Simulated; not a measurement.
# HfSiO4 (I4_1/amd): Ta in place of Hf, part 2 of 2

Aim: put Ta in place of Hf into a supercell of HfSiO4 (I4_1/amd) with 36 atoms, relax the atoms and find what it costs and how the neighbours respond, in several charge states.

DFT PBE, scalar-relativistic, plane waves, PAW. The steps go on from the part before.

## 5. Charge +1, atoms relaxed

Input file input.yaml:

```yaml
crystal:
  lattice:
    - [0.0, -6.6449050372, 0.0]
    - [6.6449050372, 0.0, 0.0]
    - [-3.3224525186, 3.3224525186, 9.0224219439]
  atoms:
    - { symbol: Ta, position: [0.0, 0.0, 0.0] }
    - { symbol: Hf, position: [0.6666560581, 0.6666560581, 0.3333121162] }
    - { symbol: Hf, position: [0.3333439419, 0.3333439419, 0.6666878838] }
    - { symbol: Hf, position: [0.5817306167, 0.0817306167, 0.1634612334] }
    - { symbol: Hf, position: [0.25, 0.75, 0.5] }
    - { symbol: Hf, position: [0.9182693833, 0.4182693833, 0.8365387666] }
    - { symbol: Si, position: [0.0835624247, 0.5835624247, 0.1671248494] }
    - { symbol: Si, position: [0.75, 0.25, 0.5] }
    - { symbol: Si, position: [0.4164375753, 0.9164375753, 0.8328751506] }
    - { symbol: Si, position: [0.1657770091, 0.1657770091, 0.3315540183] }
    - { symbol: Si, position: [0.8342229909, 0.8342229909, 0.6684459817] }
    - { symbol: Si, position: [0.5, 0.5, 0.0] }
    - { symbol: O, position: [0.6234050954, 0.4395612218, 0.8791224436] }
    - { symbol: O, position: [0.2850455408, 0.1037516332, 0.2075032664] }
    - { symbol: O, position: [0.9578114847, 0.7739119956, 0.5478239911] }
    - { symbol: O, position: [0.0232436502, 0.7067948848, 0.0464873005] }
    - { symbol: O, position: [0.6893757847, 0.3731331902, 0.3787515694] }
    - { symbol: O, position: [0.3557944302, 0.040008818, 0.7115888603] }
    - { symbol: O, position: [0.0232436502, 0.3396924157, 0.0464873005] }
    - { symbol: O, position: [0.6893757847, 0.0056183792, 0.3787515694] }
    - { symbol: O, position: [0.3557944302, 0.6715800423, 0.7115888603] }
    - { symbol: O, position: [0.9224577255, 0.1037516332, 0.2075032664] }
    - { symbol: O, position: [0.5900125064, 0.7739119956, 0.5478239911] }
    - { symbol: O, position: [0.2557173483, 0.4395612218, 0.8791224436] }
    - { symbol: O, position: [0.5604387782, 0.3765949046, 0.1208775564] }
    - { symbol: O, position: [0.2260880044, 0.0421885153, 0.4521760089] }
    - { symbol: O, position: [0.8962483668, 0.7149544592, 0.7924967336] }
    - { symbol: O, position: [0.959991182, 0.6442055698, 0.2884111397] }
    - { symbol: O, position: [0.6268668098, 0.3106242153, 0.6212484306] }
    - { symbol: O, position: [0.2932051152, 0.9767563498, 0.9535126995] }
    - { symbol: O, position: [0.3284199577, 0.6442055698, 0.2884111397] }
    - { symbol: O, position: [0.9943816208, 0.3106242153, 0.6212484306] }
    - { symbol: O, position: [0.6603075843, 0.9767563498, 0.9535126995] }
    - { symbol: O, position: [0.2260880044, 0.4099874936, 0.4521760089] }
    - { symbol: O, position: [0.8962483668, 0.0775422745, 0.7924967336] }
    - { symbol: O, position: [0.5604387782, 0.7442826517, 0.1208775564] }
  host:
    lattice:
      - [-3.3224525186, 3.3224525186, 3.0074739813]
      - [3.3224525186, -3.3224525186, 3.0074739813]
      - [3.3224525186, 3.3224525186, -3.0074739813]
    atoms:
      - { symbol: Hf, position: [0.0, 0.0, 0.0] }
      - { symbol: Hf, position: [0.75, 0.25, 0.5] }
      - { symbol: Si, position: [0.25, 0.75, 0.5] }
      - { symbol: Si, position: [0.5, 0.5, 0.0] }
      - { symbol: O, position: [0.1347298303, 0.3189388947, 0.8157909356] }
      - { symbol: O, position: [0.0689388947, 0.7531479591, 0.6842090644] }
      - { symbol: O, position: [0.0689388947, 0.3847298303, 0.3157909356] }
      - { symbol: O, position: [0.5031479591, 0.3189388947, 0.1842090644] }
      - { symbol: O, position: [0.6810611053, 0.4968520409, 0.8157909356] }
      - { symbol: O, position: [0.6152701697, 0.9310611053, 0.6842090644] }
      - { symbol: O, position: [0.2468520409, 0.9310611053, 0.3157909356] }
      - { symbol: O, position: [0.6810611053, 0.8652701697, 0.1842090644] }
total_charge: 1
basis:
  ecutwfc: 420
  xc_grid: 2
kpoints:
  mp_grid: { grid: [2, 2, 2], shift: [0.0, 0.0, 0.0] }
hamiltonian:
  xc: pbe
scf:
  occupations: { method: gaussian, width: 0.02 }
output:
  forces: true
  stress: false
  eigenvalues: true
  charged_corrections:
    defect_position: [0.0, 0.0, 0.0]
    epsilon: [[12.6894, 0.0, 0.0], [0.0, 12.6894, 0.0], [0.0, 0.0, 12.4844]]
  write_density: true
  write_potential: true
  elf: true
  volumetric_format: npy
relax:
  adjacent_minimum: "off"
  f_tol: 0.03
  max_steps: 40
```

The run is started by

```console
> dft run input.yaml --threads 8 --pin off --max-ram 16384MiB --backend cpu --events-out ev --progress --plain --runs-dir out
```

The program printed, shortened:

```text
Warning: RAYON_NUM_THREADS=8 ignored (pool sized by the plan → 8); use --threads N
[...]
Pseudopotentials: kind: paw
Pseudopotential: Ta, paw, valence charge 13, recommended cutoff 420 eV (normal), Ta.paw
Pseudopotential: Hf, paw, valence charge 26, recommended cutoff 420 eV (normal), Hf.paw
Pseudopotential: Si, paw, valence charge 4, recommended cutoff 420 eV (normal), Si.paw
Pseudopotential: O, paw, valence charge 6, recommended cutoff 420 eV (normal), O.paw
Functional definition: PBE
[...]
Crystal: 36 atoms, lattice volume = 398.383 Å³
Basis set: ecut = 420 eV, 7671 PW (Γ), exchange–correlation on 90×90×144 points (8 copies of the dense FFT grid, shifted against one another)
Bands: 191, of which v1, the nominal top of the filled ones, is band 155 counted from 1 (154 counted from 0)
Symmetry: 8 space group operations
[...]
--- Forces (eV/Å), atoms counted from 1 ---
  atom   1  Ta     0.00000000     0.00000000    -0.00000000
  atom   2  Hf     0.00000000    -0.00000000    -0.00411022
  atom   3  Hf     0.00000000     0.00000000     0.00411022
  atom   4  Hf    -0.00000000    -0.00000000    -0.00242384
  atom   5  Hf    -0.00000000    -0.00000000     0.00000000
  atom   6  Hf    -0.00000000     0.00000000     0.00242384
  atom   7  Si     0.00000000    -0.00000000     0.01292629
  atom   8  Si     0.00000000    -0.00000000    -0.00000000
[...]
--- Charged-cell corrections in eV (Makov–Payne, q = +1.000 e, ε = [12.689, 12.689, 12.484]) ---
  F (periodic)     = -106035.362132  (uncorrected; the corrections below are reported, never added to it)
[...]
  F Makov-Payne    = -106035.149657  (F + E_corr1; no measured alignment; for a localised charge, not one spread in a band: unchecked)
  no potential alignment in this run, which stands beside a crystal: run the host's input off dft write-host-input, and read the two finished runs by dft place-levels (neither reads a slab, a wire or a sheet, whose cell leaves a vacuum)
--- Band table (eV) ---
```

## 6. More of the same log: Ta_Hf, charge +1, atoms relaxed at the host's cell

The log, continued, shortened:

```text
[...]
--- Relaxed structure (5 steps of the walk, 5 accepted, 0 SCFs on fresh bases) ---
  F+E_penalty+E_count = -106035.36213207 eV   max|allowed force component| = 1.293e-2 eV/Å
  atoms:
    - { symbol: Ta, position: [8.976177350955519e-19, -1.6384350068773906e-18, -3.7886152269144525e-20] }
    - { symbol: Hf, position: [0.6663935235720921, 0.6663935235720921, 0.33278704714418417] }
    - { symbol: Hf, position: [0.3336064764279079, 0.3336064764279079, 0.6672129528558158] }
    - { symbol: Hf, position: [0.5840374257753407, 0.08403742577534068, 0.1680748515506814] }
    - { symbol: Hf, position: [0.25, 0.7499999999999999, 0.5] }
    - { symbol: Hf, position: [0.9159625742246593, 0.4159625742246593, 0.8319251484493186] }
    - { symbol: Si, position: [0.08359018439748128, 0.5835901843974811, 0.16718036879496245] }
    - { symbol: Si, position: [0.7499999999999999, 0.25, 0.5] }
[...]
    - { symbol: O, position: [0.22579042095860843, 0.04154025590802363, 0.45158084191721687] }
    - { symbol: O, position: [0.8982855957036883, 0.7200812539083571, 0.7965711914073765] }
    - { symbol: O, position: [0.958221142016411, 0.6431732560823021, 0.28634651216460455] }
    - { symbol: O, position: [0.6281571183231951, 0.3110596352025092, 0.6221192704050184] }
    - { symbol: O, position: [0.287657164131478, 0.9768629513613365, 0.953725902722673] }
    - { symbol: O, position: [0.3281253701481933, 0.6431732560823021, 0.28634651216460455] }
    - { symbol: O, position: [0.9939621520818231, 0.3110596352025092, 0.6221192704050184] }
    - { symbol: O, position: [0.6660687385911949, 0.9768629513613365, 0.953725902722673] }
    - { symbol: O, position: [0.22579042095860843, 0.41004058600919313, 0.45158084191721687] }
    - { symbol: O, position: [0.8982855957036883, 0.07648993749901944, 0.7965711914073765] }
    - { symbol: O, position: [0.5599699597455056, 0.7455274565547326, 0.11993991949101127] }
```

It took 20 s on 8 threads of Arm Neoverse V1, shared host; peak memory 1.6 GiB.

Relaxation path:

```tsv
step	energy from step 1 (eV/cell)	largest force component (eV/Å)
1	0.0000	1.7494
2	-0.2351	0.8246
3	-0.2822	0.1924
4	-0.2862	0.0898
5	-0.2868	0.0129
```

Step 1 is the start.

The largest move, 0.04 Å, is shared by several atoms, O14 among them.

Result: free energy -106035.362 eV, gap on the mesh 3.39 eV.

Density in a lattice plane of the grid's cell (edges 6.64 and 10.17 Å, at 0.084 of the third edge), which holds Hf and O.

Ten even steps from '0' (0.03 e/Å³) to '9' (28.26 e/Å³):
```
0000000000000000
0000000000000000
0000000000000001
0000000000000022
0000001000000010
0000011000000000
0000000000000000
0000000000000000
0000000000000000
0000100000000000
0001100000000000
0000000000010000
0000000000000000
0000000000000000
0000010000000001
0000220016720012
0000100039610010
0000000011000000
1000000000000000
1000000000000000
```
Columns run along the first of these edges and rows up along the second, over one cell in 16 and 20 even steps from the bottom left corner. Atoms in the plane (fractional): Hf at (0.58, 0.17), O at (0.28, 0.20), O at (0.92, 0.20), O at (0.90, 0.80).

ELF in the same plane.

Ten even steps from ' ' (0.01) to '@' (0.84):
```
==::..##@@@@##::..**@@@@%%::..==
==..  ==**++--..::==**++....--==
@@++      ..--==::..    ..##@@@@
@@**    ::**%%%%**..    ##@@++**
##..  ::%%@@%%@@%%::  ..##@@%%@@
      ++@@@@%%@@**      --****==
      --##%%%%++                
          ..                    
    ..==##**==                  
  ..##@@@@@@##..    ..==**==..  
  ++@@%%##@@**    ::##@@@@%%--  
  ++@@@@@@##::  ..**@@@@@@%%--  
..::++**==::    ..**%%@@%%==    
##++..::**##++..  ::----..  ::**
@@%%::%%@@@@@@==..==**==..++@@@@
@@==--%%++**@@::##@@@@%%::@@%%==
##..==@@@@@@==--@@@@@@##::%%@@@@
::--::====..  ::%%@@**..  ::++--
%%%%==  ::++++......::**==..  ++
%%%%::--@@@@%%--  --%%@@@@--::%%
```
Columns run along the first of these edges and rows up along the second, over one cell in 16 and 20 even steps from the bottom left corner. Atoms in the plane (fractional): Hf at (0.58, 0.17), O at (0.28, 0.20), O at (0.92, 0.20), O at (0.90, 0.80).

Both are smooth fields of the valence electrons: close to the nuclei they are not physical.

Maxima of ELF outside the ion cores: 0.86 in the shell around O, 0.6 Å from O; 0.86 on the O–Si line, 0.7 Å from O; 0.85 beside O, off the lines to its neighbours, 0.6 Å from O.

## 7. The neighbours

| state | neighbours of the first change (round the atom where it ends) | largest move from the ideal sites (Å) | cell moment (μB) | gap on the mesh (eV) |
| --- | --- | --- | --- | --- |
| ideal sites | 4 O at 2.14, 4 O at 2.28 Å |  | 0.00 |  |
| charge 0 | 4 O at 2.14, 4 O at 2.23 Å | 0.05 | 1.00 | 0.75 |
| charge +1 | 4 O at 2.11, 4 O at 2.18 Å | 0.09 | 0.00 | 3.39 |

## 8. Charge states against the Fermi level

dft place-levels adds the point-charge and alignment terms and sets the Fermi level at the host's valence top:

```tsv
charge	point-charge term (eV)	alignment (eV)	energy over the neutral state (eV)
+1	0.21	-0.20	-3.54
0	0.00	0.00	0.00
```

```tsv
Fermi level (eV)	lowest charge
0.00	+1
0.66	+1
1.33	+1
1.99	+1
2.65	+1
3.32	+1
3.98	0
4.65	0
5.31	0
```

## 9. Outcome

The summary covers parts 1 to 2.

| quantity | value |
| --- | --- |
| formation energy, neutral | 3.91 eV |
| largest move, neutral | 0.05 Å |
| host gap | 5.31 eV |
| transition levels over the valence top | (+1/0) 3.54 eV |

In words: With atoms taken from and given to the elements' standard states, the neutral defect costs 3.91 eV; that is one limit of the chemical potentials, and it holds no correction for gases. In the neutral cell the 8 nearest neighbours move in by 0.02 Å on average. With charge the mean shift is -0.06 Å at +1. Across the gap the lowest charge state goes +1 → 0. The levels are placed in the host's semilocal Kohn-Sham gap. A cell of 36 atoms is small: the defect feels its images, and no test of size was made. Spin–orbit coupling is left out.
